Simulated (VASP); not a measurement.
The system is Re2C.

```
Re C
1.0
     2.85577    0.00000    0.00000
    -1.42789    2.47317    0.00000
     0.00000    0.00000    9.86286
Re C
4 2
Cartesian
  0.0000 1.6488 8.7942
  1.4279 0.8244 3.8628
  1.4279 0.8244 1.0686
  0.0000 1.6488 6.0001
  1.4279 0.8244 7.3971
  0.0000 1.6488 2.4657
```

The cell is a database's computed one.

| Property | Result |
| --- | --- |
| Program | VASP 6.6.1 |
| Task | relaxation of cell and atoms |
| Functional | RPBE |
| Potentials or basis | VASP PAW PBE potentials, release 64 (Re, C) |
| Cutoff | 600 eV |
| k mesh | 11 × 11 × 3 |
| Occupations | fermi-dirac, width 0.05 eV |
| Spin | no spin polarisation |

At the start: pressure 7.5 GPa; volume 11.61 Å³/atom.

Question: Where does the relaxation end?

Answer: Over 10 steps the energy falls by 4.9 meV/atom and the volume is 11.82 Å³/atom (+1.8 %); space group P6_3/mmc (No. 194, to 0.05 Å).

Step by step:
```csv
step,energy change (eV),largest force (eV/Å),pressure (GPa),volume (Å³)
1,0.0000,0.1434,7.49,69.66
2,0.2851,0.4156,-21.03,75.28
3,-0.0291,0.0123,-0.13,70.93
4,-0.0291,0.0093,-0.02,70.90
5,-0.0291,0.0065,0.13,70.88
6,-0.0292,0.0184,0.11,70.90
7,-0.0292,0.0057,0.11,70.89
8,-0.0292,0.0026,0.12,70.89
9,-0.0292,0.0029,-0.25,70.96
10,-0.0292,0.0035,0.01,70.91
```

Final structure:
```
CELL_PARAMETERS angstrom
2.87220 0.00000 0.00000
-1.43610 2.48740 0.00000
0.00000 0.00000 9.92510
ATOMIC_POSITIONS crystal
Re 0.33333 0.66667 0.89181
Re 0.66667 0.33333 0.39181
Re 0.66667 0.33333 0.10819
Re 0.33333 0.66667 0.60819
C 0.66667 0.33333 0.75000
C 0.33333 0.66667 0.25000
```

Caveat: the PAW data sets were made with another functional, which shifts forces and pressure a little.

Run time: the RPBE cell relaxation behind this (6 atoms in its input) took 4.6 min on one MPI rank of Intel Xeon Platinum 8259CL (Skylake/Cascade Lake). Launch command: `mpirun -np 1 vasp_std > vasp.out`. The host was shared with other jobs, which can slow a run.
